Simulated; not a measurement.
**CeO2: equation of state with r2SCAN**

**The experiment to reproduce.**

“Atomistic and experimental study on thermal conductivity of bulk and porous cerium dioxide”, 2019, pmc:6474893 quotes, for a bulk crystal of CeO2 at 300 K: bulk modulus 204 GPa.

The system is CeO2.

```
Ce O
1.0
     0.00000    2.70365    2.70365
     2.70365    0.00000    2.70365
     2.70365    2.70365    0.00000
Ce O
1 2
Direct
  0.00000 0.00000 0.00000
  0.75000 0.75000 0.75000
  0.25000 0.25000 0.25000
```

* Program: an electronic-structure code
* Task: equation of state
* Functional: r2SCAN
* Potentials or basis: built-in PAW
* Cutoff: 500 eV
* Density cutoff: 2000 eV
* k mesh: 9 × 9 × 9
* Occupations: fermi-dirac, width 0.05 eV
* Spin: collinear spin, ferromagnetic start
* Starting moments: [1.0, 0.0, 0.0] μB

| Item | Value |
| --- | --- |
| Equilibrium volume | 13.40 Å³/atom |
| Bulk modulus | 191 GPa |
| Pressure derivative of the bulk modulus | 4.4 |

Energy against volume, from the lowest point:
```tsv
volume (Å³/atom)	energy (meV/atom)
12.385	52.47
12.648	27.59
12.912	11.11
13.175	2.17
13.439	0.00
13.702	3.94
13.966	13.35
```

All runs of the series together: 49 s on 2 threads of AMD EPYC 7R43 64-Core Processor (Zen 3), with other jobs on the host.

Measured bulk modulus of CeO2: 204 GPa (300 K; quoted in “Atomistic and experimental study on thermal conductivity of bulk and porous cerium dioxide”, 2019, pmc:6474893). This calculation gives 191 GPa (-6.1 %). The fit is for a static lattice scaled at fixed shape and fixed fractional positions. The cell as given is a measured one (13.18 Å³/atom); r2SCAN puts the equilibrium volume +1.7 % from it, thermal expansion not counted.

Caveat: the magnetic or orbital state may not be the lowest; the PAW data sets were made with another functional, which shifts forces and pressure a little; without U or exact exchange the f levels are misplaced, which can shift volumes. The state reached can hang on the start; a lower one may exist.
